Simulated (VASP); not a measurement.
Input of a VASP 6.6.1 run:

Contents of POSCAR:

```
FeI2
1.0
    4.0399994600      0.0000000000      0.0000000000
   -2.0199997300      3.4987421600      0.0000000000
    0.0000000000      0.0000000000      6.7500010000
Fe I
1 2
Direct
    0.0000000000      0.0000000000      0.0000000000
    0.3333333333      0.6666666667      0.2500000000
    0.6666666667      0.3333333333      0.7500000000
```

Contents of INCAR.step1:

```
PREC = Accurate
ENCUT = 520
ISMEAR = 0
SIGMA = 0.05
LREAL = F
LASPH = T
NELM = 150
ISPIN = 2
MAGMOM = 4 0 0
LMAXMIX = 4
LDAU = T
LDAUTYPE = 2
LDAUL = 2 -1
LDAUU = 2.5 0
LDAUJ = 0 0
NBANDS = 22
GGA = PE
ALGO = Normal
EDIFF = 1E-4
LWAVE = T
LCHARG = F
```

Contents of INCAR.step2:

```
PREC = Accurate
ENCUT = 520
EDIFF = 1E-6
ISMEAR = 0
SIGMA = 0.05
LREAL = F
LASPH = T
NELM = 150
ALGO = Normal
ISIF = 2
LWAVE = F
LCHARG = T
ISPIN = 2
MAGMOM = 4 0 0
LORBIT = 11
LMAXMIX = 4
LDAU = T
LDAUTYPE = 2
LDAUL = 2 -1
LDAUU = 2.5 0
LDAUJ = 0 0
LDAUPRINT = 1
METAGGA = R2SCAN
LMIXTAU = T
LELF = T
LVHAR = T
NBANDS = 22
ISTART = 1
```

KPOINTS

```
Automatic mesh
0
Gamma
  5 5 3
```

Potentials or basis: VASP PAW PBE potentials, release 64 (Fe, I).

Run with:

```sh
$ cat potpaw_PBE.64/Fe/POTCAR potpaw_PBE.64/I/POTCAR > POTCAR
$ cp INCAR.step1 INCAR
$ mpirun -np 1 vasp_std > vasp.out
$ cp INCAR.step2 INCAR
$ mpirun -np 1 vasp_std > vasp.out
```

Estimate the pressure.

0.3 GPa.

Estimate the net moment.

4.00 μB per cell.

Estimate the largest force.

0.417 eV/Å.

Eigenvalues of the final occupation matrices:
```csv
site,spin,trace,eigenvalues
site 1 d,1,4.81,0.95 0.95 0.95 0.98 0.98
site 1 d,2,1.20,0.02 0.02 0.12 0.12 0.93
```

Caveat: the PAW data sets were made with another functional, which shifts forces and pressure a little; spin-orbit coupling is left out, which moves the levels of the heavy elements; an odd mesh through Γ misses points on the zone boundary, where band edges often lie; the cell's inner coordinates are idealised or old, which leaves forces on the atoms. The state reached can hang on the start; a lower one may exist.

Time and hardware: the r2SCAN+U single point behind this (3 atoms in its input) took 2.8 min of wall time on one MPI rank of Intel Xeon Platinum 8488C (Sapphire Rapids). The host was shared with other jobs, which can slow a run.
